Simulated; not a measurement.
Input and command of a calculation (plane waves; scalar-relativistic PAW potentials unless the input names others):

```yaml
crystal:
  lattice:
    - [3.7702622164, 0.0, 0.0]
    - [-1.8851311082, 3.2651428583, 0.0]
    - [0.0, 0.0, 12.3405325179]
  atoms:
    - { symbol: Zn, position: [0.0, 0.0, 0.0001143893] }
    - { symbol: Zn, position: [0.0, 0.0, 0.5001143893] }
    - { symbol: Zn, position: [0.3333333333, 0.6666666667, 0.2500706165] }
    - { symbol: Zn, position: [0.6666666667, 0.3333333333, 0.7500706165] }
    - { symbol: S, position: [0.0, 0.0, 0.1872361453] }
    - { symbol: S, position: [0.0, 0.0, 0.6872361453] }
    - { symbol: S, position: [0.3333333333, 0.6666666667, 0.437578849] }
    - { symbol: S, position: [0.6666666667, 0.3333333333, 0.937578849] }
basis:
  ecutwfc: 30
kpoints:
  mp_grid: { grid: [6, 6, 2] }
hamiltonian:
  xc: r2scan
scf:
  occupations: { method: gaussian, width: 0.02 }
  max_iter: 60
output:
  forces: true
  eigenvalues: true
  stress: true
relax:
  adjacent_minimum: "off"
  f_tol: 0.01
  max_steps: 30
  cell: { stress_tol: 0.1, fix: [volume] }
```

```bash
dft run input.yaml --threads 2 --pin off --max-ram 5120MiB --backend cpu --events-out ev --progress --plain --runs-dir out
```

Abridged log:
```
Basis set: ecut = 30 eV, 65 PW (Γ), exchange–correlation on 32×32×96 points (64 copies of the dense FFT grid, shifted against one another)
Bands: 44, of which v1, the nominal top of the filled ones, is band 36 counted from 1 (35 counted from 0)
Symmetry: 12 space group operations
k-points: 14 of 72
SCF iter   1: F=—  HF=-15914.785573 eV  |F-HF|=—  |Δ(HF+E_count)|=         —  Δρ=1.47e0  dr2=3.05e3  dr2_τ=8.71e0  ethr=1.77e-3  ⟨swp⟩=1.0  Hψ=791  notcnv=0
SCF iter   2: F=—  HF=-13822.520706 eV  |F-HF|=—  |Δ(HF+E_count)|=    2.09e3  Δρ=1.61e-1  dr2=8.59e1  dr2_τ=1.16e0  ethr=1.77e-3  ⟨swp⟩=6.0  Hψ=3716  notcnv=0  defer=19
SCF iter   3: F=—  HF=-13783.437744 eV  |F-HF|=—  |Δ(HF+E_count)|=    3.91e1  Δρ=5.80e-2  dr2=1.12e1  dr2_τ=1.19e-1  ethr=1.77e-3  ⟨swp⟩=3.3  Hψ=1254  notcnv=0  defer=27
SCF iter   4: F=—  HF=-13779.638606 eV  |F-HF|=—  |Δ(HF+E_count)|=    3.80e0  Δρ=1.72e-2  dr2=2.73e0  dr2_τ=1.15e-2  ethr=1.77e-3  ⟨swp⟩=3.5  Hψ=1165  notcnv=0  defer=23
SCF iter   5: F=—  HF=-13778.991867 eV  |F-HF|=—  |Δ(HF+E_count)|=   6.47e-1  Δρ=8.49e-3  dr2=2.37e-1  dr2_τ=4.24e-3  ethr=1.77e-3  ⟨swp⟩=2.6  Hψ=952  notcnv=0  defer=20
SCF iter   6: F=—  HF=-13778.979668 eV  |F-HF|=—  |Δ(HF+E_count)|=   1.22e-2  Δρ=3.37e-3  dr2=8.50e-2  dr2_τ=2.24e-4  ethr=3.29e-4  ⟨swp⟩=1.6  Hψ=632  notcnv=0  defer=22
SCF iter   7: F=—  HF=-13778.960601 eV  |F-HF|=—  |Δ(HF+E_count)|=   1.91e-2  Δρ=1.16e-3  dr2=3.36e-3  dr2_τ=5.48e-6  ethr=1.18e-4  ⟨swp⟩=2.4  Hψ=838  notcnv=0  defer=22
SCF iter   8: F=—  HF=-13778.959597 eV  |F-HF|=—  |Δ(HF+E_count)|=   1.00e-3  Δρ=5.34e-4  dr2=9.78e-4  dr2_τ=1.31e-6  ethr=4.67e-6  ⟨swp⟩=1.5  Hψ=637  notcnv=0  defer=22
   ...
SCF iter   1: F=—  HF=-13865.705348 eV  |F-HF|=—  |Δ(HF+E_count)|=         —  Δρ=6.71e-3  dr2=1.34e-1  dr2_τ=6.06e-4  ethr=1.87e-4  ⟨swp⟩=1.0  Hψ=1524  notcnv=0
SCF iter   2: F=—  HF=-13865.673285 eV  |F-HF|=—  |Δ(HF+E_count)|=   3.21e-2  Δρ=3.82e-3  dr2=4.22e-2  dr2_τ=7.71e-5  ethr=1.87e-4  ⟨swp⟩=1.1  Hψ=617  notcnv=0
SCF iter   3: F=—  HF=-13865.655561 eV  |F-HF|=—  |Δ(HF+E_count)|=   1.77e-2  Δρ=6.52e-4  dr2=1.64e-3  dr2_τ=1.33e-5  ethr=5.86e-5  ⟨swp⟩=1.7  Hψ=661  notcnv=0
SCF iter   4: F=—  HF=-13865.654527 eV  |F-HF|=—  |Δ(HF+E_count)|=   1.03e-3  Δρ=1.76e-4  dr2=9.50e-5  dr2_τ=5.34e-7  ethr=2.28e-6  ⟨swp⟩=2.1  Hψ=808  notcnv=0
SCF iter   5: F=—  HF=-13865.654466 eV  |F-HF|=—  |Δ(HF+E_count)|=   6.08e-5  Δρ=5.79e-5  dr2=8.29e-6  dr2_τ=4.95e-8  ethr=1.32e-7  ⟨swp⟩=2.1  Hψ=951  notcnv=0
SCF iter   6: F=—  HF=-13865.654473 eV  |F-HF|=—  |Δ(HF+E_count)|=   6.58e-6  Δρ=9.83e-6  dr2=2.31e-7  dr2_τ=2.74e-10  ethr=1.15e-8  ⟨swp⟩=1.9  Hψ=689  notcnv=0
SCF iter   7: F=—  HF=-13865.654470 eV  |F-HF|=—  |Δ(HF+E_count)|=   3.03e-6  Δρ=1.28e-6  dr2=3.87e-9  dr2_τ=1.63e-11  ethr=3.20e-10  ⟨swp⟩=1.8  Hψ=872  notcnv=0
SCF iter   8: F=-13865.654470 eV  HF=-13865.654470 eV  |F-HF|=2.73e-11  |Δ(HF+E_count)|=   1.57e-9  Δρ=1.61e-7  dr2=6.53e-11  dr2_τ=3.70e-13  ethr=1.00e-12  ⟨swp⟩=4.5  Hψ=2021  notcnv=0
SCF 30 converged in 8 iterations: F = -13865.654470 eV  dr2 = 6.53e-11
Step failed. What follows is not a result of the run: it is the report of the last solve that finished, which converged after 8 SCF iterations.
Free energy (F): -13865.654470 eV
Harris-Foulkes:  -13865.654470 eV  (|F-HF|=2.73e-11)
Internal energy: -13865.653515 eV  (E = F + TS)
E sigma→0 (E₀):  -13865.653992 eV
Entropy (-TS):   -0.000955 eV (-0.119 meV/atom)
Fermi energy:    20.172339 eV
--- Forces (eV/Å), atoms counted from 1 ---
  atom   1  Zn     0.00000000     0.00000000    -0.96686394
  atom   2  Zn     0.00000000     0.00000000    -0.96686394
  atom   3  Zn     0.00000000     0.00000000     1.27354425
  atom   4  Zn     0.00000000     0.00000000     1.27354425
  atom   5  S      0.00000000     0.00000000     0.68605044
  atom   6  S      0.00000000     0.00000000     0.68605044
  atom   7  S      0.00000000     0.00000000    -0.99938611
  atom   8  S      0.00000000     0.00000000    -0.99938611
--- Stress (GPa, compression-positive) ---
    -1103.809948       0.000000       0.000000
        0.000000   -1103.809948       0.000000
        0.000000       0.000000   -1168.992341
  P = ⅓ Tr σ = -1125.5374 GPa (-11255.374 kbar)
End of that report.
this run last wrote the structure of step 30 to <dir>
Error: variable-cell relaxation did not converge after 30 `relax_step` rows, as none of its last 2 fresh-basis SCF(s) at a relaxed cell met both thresholds with a finite energy. The last misses `relax.f_tol` and `relax.cell.stress_tol`: largest allowed force component 1.28e0 eV/Å (`relax.f_tol` 1.00e-2 eV/Å), stress off the target on the free part of the cell 4.35e1 GPa (`relax.cell.stress_tol` 1.00e-1 GPa), F+E_penalty+E_count -13865.65446990 eV. The closest is row 30, whose structure comes with this error. Larger ratio of force or stress to its threshold at each such SCF whose figures are nu ...
  cell:  # Å, volume = 151.9174 Å³
    - [4.11566506, 0.0, 0.0]
    - [-2.05783253, 3.56427049, 0.0]
    - [0.0, 0.0, 10.35611738]
  atoms:
    - { symbol: Zn, position: [0.0, 0.0, -0.03915631] }
    - { symbol: Zn, position: [0.0, 0.0, 0.46084368] }
    - { symbol: Zn, position: [0.33333333, 0.66666666, 0.13646217] }
    - { symbol: Zn, position: [0.66666666, 0.33333333, 0.63646217] }
    - { symbol: S, position: [0.0, 0.0, 0.21879916] }
    - { symbol: S, position: [0.0, 0.0, 0.71879916] }
    - { symbol: S, position: [0.33333333, 0.66666666, 0.55889497] }
    - { symbol: S, position: [0.66666666, 0.33333333, 1.05889497] }
```

Task: What should be changed?

Result: The fault is a cutoff far too low (basis.ecutwfc: 500 → 30, the first being the value of the sound run). Setting it back cures it. The log, from which this was withheld above, says: «Warning: basis.ecutwfc = 30 eV is below the records' recommended 500 eV, and the density's cutoff is lower with it unless basis.ecutrho_ratio is high enough to keep the records' density cutoff: compare with a run at a higher cutoff» The run stopped without converging. A reference run from the same start on usual settings converged, and the end of its own relaxation has pressure 2.55 GPa, largest force 0.005 eV/Å, gap on the mesh 2.88 eV (its cell was held, or driven to that pressure on purpose).

Time: 22 s on 2 threads of Arm Neoverse V1, on a shared host, peak memory 0.28 GiB.